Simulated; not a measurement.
CdTe: eigenvalues along the path

```
CELL_PARAMETERS angstrom
4.66395 0.00000 0.00000
-2.33198 4.03910 0.00000
0.00000 0.00000 7.65278
ATOMIC_POSITIONS crystal
Cd 0.33333 0.66667 0.00036
Cd 0.66667 0.33333 0.50036
Te 0.33333 0.66667 0.37464
Te 0.66667 0.33333 0.87464
```

Atoms are numbered in the order listed.

The cell is the one relaxed in the Materials Project (mp-12779), not relaxed further here; entries there can be hypothetical. The listed cell was then made from it by scaling, straining or moving an atom.

No spin–orbit coupling, which matters for the heavy atoms here.

Method: DFT, PBEsol, all-electron LAPW, scalar-relativistic.

Numerical set-up: a Γ-centred 8×8×4 k mesh, Fermi–Dirac smearing of 0.01 eV, basis error target 0.5 meV/atom, no spin polarisation.

Path points, in fractions of the reciprocal vectors: Γ (0.000, 0.000, 0.000), M (0.500, 0.000, 0.000), K (0.333, 0.333, 0.000), A (0.000, 0.000, 0.500), L (0.500, 0.000, 0.500), H (0.333, 0.333, 0.500). Levels in eV from the valence-band top; bands 27 to 51, counted from the lowest band of the run. The gap is 0.53 eV, direct at Γ.

```
# k(1/Å) point b27 b28 b29 b30 b31 b32 b33 b34 b35 b36 b37 b38 b39 b40 b41 b42 b43 b44 b45 b46 b47 b48 b49 b50 b51
0.000 Γ -10.92 -10.57 -8.08 -8.08 -8.08 -8.04 -8.04 -7.88 -7.88 -7.85 -7.85 -7.56 -4.17 -0.72 -0.72 -0.07 0.00 0.00 0.53 1.53 4.53 4.53 4.73 5.65 5.65
0.156 - -10.89 -10.55 -8.08 -8.07 -8.06 -8.03 -8.03 -7.88 -7.88 -7.85 -7.85 -7.54 -4.13 -1.20 -0.84 -0.79 -0.14 -0.07 1.24 1.99 4.28 4.67 4.87 5.52 5.90
0.311 - -10.81 -10.52 -8.06 -8.06 -8.01 -8.01 -7.99 -7.89 -7.88 -7.86 -7.84 -7.49 -4.02 -2.01 -1.74 -1.12 -0.36 -0.26 1.94 2.56 4.18 4.86 4.96 5.78 6.27
0.467 - -10.71 -10.48 -8.05 -8.04 -7.98 -7.98 -7.91 -7.89 -7.87 -7.84 -7.84 -7.43 -3.97 -2.73 -2.43 -1.41 -0.71 -0.48 2.32 2.60 4.34 4.81 5.14 6.33 6.64
0.622 - -10.61 -10.46 -8.04 -8.03 -7.96 -7.96 -7.91 -7.89 -7.86 -7.84 -7.69 -7.40 -4.07 -3.34 -2.56 -1.62 -1.10 -0.65 2.42 2.54 4.14 5.11 5.16 6.32 6.97
0.778 M -10.57 -10.46 -8.03 -8.03 -7.96 -7.95 -7.92 -7.89 -7.86 -7.83 -7.58 -7.42 -4.13 -3.59 -2.50 -1.70 -1.30 -0.71 2.41 2.52 4.05 5.15 5.37 6.07 7.15
0.868 - -10.57 -10.46 -8.03 -8.03 -7.96 -7.95 -7.92 -7.89 -7.86 -7.84 -7.57 -7.42 -4.11 -3.59 -2.49 -1.79 -1.32 -0.82 2.59 2.67 3.99 5.14 5.36 6.19 7.11
0.957 - -10.55 -10.46 -8.03 -8.02 -7.96 -7.95 -7.91 -7.89 -7.86 -7.84 -7.55 -7.41 -4.06 -3.60 -2.48 -1.97 -1.38 -1.08 3.01 3.03 3.82 5.21 5.34 6.41 6.98
1.047 - -10.53 -10.47 -8.04 -8.01 -7.96 -7.95 -7.90 -7.88 -7.87 -7.85 -7.52 -7.40 -3.98 -3.62 -2.56 -2.05 -1.47 -1.36 3.39 3.57 3.63 5.38 5.47 6.58 6.78
1.137 - -10.51 -10.47 -8.04 -7.99 -7.97 -7.95 -7.89 -7.88 -7.87 -7.85 -7.48 -7.41 -3.88 -3.69 -2.71 -1.96 -1.61 -1.55 3.43 3.75 3.92 5.68 5.85 6.52 6.53
1.227 K -10.49 -10.49 -8.04 -7.98 -7.98 -7.95 -7.88 -7.88 -7.88 -7.85 -7.44 -7.44 -3.78 -3.78 -2.78 -1.79 -1.79 -1.62 3.38 3.93 3.93 6.24 6.24 6.31 6.31
1.406 - -10.55 -10.46 -8.04 -8.00 -7.97 -7.96 -7.89 -7.89 -7.87 -7.85 -7.57 -7.38 -3.95 -3.51 -2.52 -2.19 -1.41 -1.35 3.47 3.59 3.90 5.21 5.77 6.04 6.53
1.586 - -10.65 -10.47 -8.04 -8.03 -7.98 -7.97 -7.89 -7.88 -7.87 -7.86 -7.77 -7.40 -3.95 -2.95 -2.42 -1.94 -0.94 -0.86 2.88 3.49 4.14 4.41 5.45 5.67 6.68
1.766 - -10.78 -10.51 -8.06 -8.05 -8.00 -8.00 -7.96 -7.89 -7.88 -7.86 -7.84 -7.47 -3.99 -2.10 -2.08 -1.31 -0.45 -0.44 2.21 2.91 4.05 4.70 5.22 5.41 6.44
1.945 - -10.88 -10.55 -8.08 -8.07 -8.05 -8.03 -8.03 -7.88 -7.88 -7.85 -7.85 -7.54 -4.11 -1.30 -1.02 -0.82 -0.16 -0.11 1.38 2.11 4.23 4.70 4.92 5.48 5.98
2.125 Γ -10.92 -10.57 -8.08 -8.08 -8.08 -8.04 -8.04 -7.88 -7.88 -7.85 -7.85 -7.56 -4.17 -0.72 -0.72 -0.07 0.00 0.00 0.53 1.53 4.53 4.53 4.73 5.65 5.65
2.207 - -10.91 -10.58 -8.08 -8.08 -8.08 -8.04 -8.04 -7.88 -7.88 -7.85 -7.85 -7.59 -4.10 -0.71 -0.71 -0.43 -0.02 -0.02 0.86 1.55 4.55 4.55 4.66 5.61 5.61
2.289 - -10.89 -10.60 -8.08 -8.08 -8.06 -8.04 -8.04 -7.87 -7.87 -7.85 -7.85 -7.65 -3.88 -0.99 -0.66 -0.66 -0.08 -0.08 1.33 1.60 4.53 4.60 4.60 5.49 5.49
2.371 - -10.85 -10.64 -8.07 -8.07 -8.05 -8.05 -8.03 -7.87 -7.87 -7.85 -7.85 -7.74 -3.55 -1.56 -0.59 -0.59 -0.17 -0.17 1.68 1.69 4.50 4.69 4.69 5.32 5.32
2.453 - -10.80 -10.69 -8.07 -8.07 -8.05 -8.05 -7.98 -7.87 -7.87 -7.86 -7.86 -7.83 -3.13 -2.12 -0.49 -0.49 -0.27 -0.27 1.79 1.86 4.68 4.81 4.81 5.14 5.14
2.535 A -10.74 -10.74 -8.06 -8.06 -8.06 -8.06 -7.91 -7.91 -7.86 -7.86 -7.86 -7.86 -2.65 -2.65 -0.38 -0.38 -0.38 -0.38 1.87 1.87 4.96 4.96 4.96 4.96 5.07
2.691 - -10.72 -10.72 -8.05 -8.05 -8.05 -8.05 -7.91 -7.91 -7.86 -7.86 -7.85 -7.85 -2.70 -2.70 -0.75 -0.75 -0.49 -0.49 2.27 2.27 4.45 4.45 5.17 5.17 5.40
2.847 - -10.66 -10.66 -8.03 -8.03 -8.03 -8.03 -7.90 -7.90 -7.86 -7.86 -7.79 -7.79 -2.94 -2.94 -1.23 -1.23 -0.73 -0.73 2.69 2.69 4.18 4.18 5.54 5.54 5.68
3.002 - -10.59 -10.59 -8.02 -8.02 -8.01 -8.01 -7.90 -7.90 -7.86 -7.86 -7.69 -7.69 -3.44 -3.44 -1.39 -1.39 -0.99 -0.99 2.53 2.53 4.11 4.11 6.10 6.10 6.22
3.158 - -10.53 -10.53 -8.01 -8.01 -8.00 -8.00 -7.89 -7.89 -7.85 -7.85 -7.57 -7.57 -3.91 -3.91 -1.35 -1.35 -1.19 -1.19 2.27 2.27 3.89 3.89 6.52 6.52 6.79
3.313 L -10.51 -10.51 -8.01 -8.01 -7.99 -7.99 -7.89 -7.89 -7.85 -7.85 -7.51 -7.51 -4.10 -4.10 -1.32 -1.32 -1.26 -1.26 2.17 2.17 3.79 3.79 6.59 6.59 6.96
3.403 - -10.51 -10.51 -8.01 -8.01 -7.99 -7.99 -7.89 -7.89 -7.85 -7.85 -7.51 -7.51 -4.10 -4.10 -1.47 -1.47 -1.19 -1.19 2.27 2.27 3.87 3.87 6.26 6.26 7.20
3.493 - -10.50 -10.50 -8.00 -8.00 -7.99 -7.99 -7.89 -7.89 -7.85 -7.85 -7.49 -7.49 -4.08 -4.08 -1.73 -1.73 -1.15 -1.15 2.49 2.49 4.13 4.13 5.82 5.82 7.30
3.583 - -10.49 -10.49 -8.00 -8.00 -7.99 -7.99 -7.89 -7.89 -7.86 -7.86 -7.46 -7.46 -4.05 -4.05 -2.01 -2.01 -1.11 -1.11 2.67 2.67 4.55 4.55 5.49 5.49 7.15
3.673 - -10.48 -10.48 -8.00 -8.00 -7.99 -7.99 -7.88 -7.88 -7.87 -7.87 -7.44 -7.44 -4.04 -4.04 -2.20 -2.20 -1.08 -1.08 2.76 2.76 4.91 4.91 5.38 5.38 7.04
3.762 H -10.48 -10.48 -8.00 -8.00 -7.99 -7.99 -7.88 -7.88 -7.87 -7.87 -7.43 -7.43 -4.04 -4.04 -2.27 -2.27 -1.07 -1.07 2.78 2.78 4.97 4.97 5.45 5.45 7.19
3.942 - -10.50 -10.50 -8.00 -8.00 -7.99 -7.99 -7.89 -7.89 -7.86 -7.86 -7.48 -7.48 -3.96 -3.96 -2.04 -2.04 -1.12 -1.12 2.79 2.79 4.80 4.80 5.43 5.43 6.42
4.122 - -10.55 -10.55 -8.01 -8.01 -8.00 -8.00 -7.90 -7.90 -7.86 -7.86 -7.62 -7.62 -3.60 -3.60 -1.54 -1.54 -1.24 -1.24 2.92 2.92 4.38 4.38 5.38 5.38 6.20
4.301 - -10.64 -10.64 -8.03 -8.03 -8.02 -8.02 -7.90 -7.90 -7.86 -7.86 -7.77 -7.77 -3.06 -3.06 -1.27 -1.27 -0.93 -0.93 2.93 2.93 4.09 4.09 5.28 5.28 6.03
4.481 - -10.71 -10.71 -8.05 -8.05 -8.05 -8.05 -7.91 -7.91 -7.86 -7.86 -7.84 -7.84 -2.72 -2.72 -0.83 -0.83 -0.53 -0.53 2.38 2.38 4.36 4.36 5.22 5.22 5.44
4.660 A -10.74 -10.74 -8.06 -8.06 -8.06 -8.06 -7.91 -7.91 -7.86 -7.86 -7.86 -7.86 -2.65 -2.65 -0.38 -0.38 -0.38 -0.38 1.87 1.87 4.96 4.96 4.96 4.96 5.07
```

The run behind this (4 atoms in its input) took 34 s (wall time) on one thread of AMD EPYC 9R45 (Zen 5), with a peak memory of 0.63 GiB. Command: `dft run input.yaml --threads 1 --pin off --max-ram 6144MiB --backend cpu --events-out ev --progress --plain --runs-dir out`. The host was shared, so the time is rough. The program was a development build.
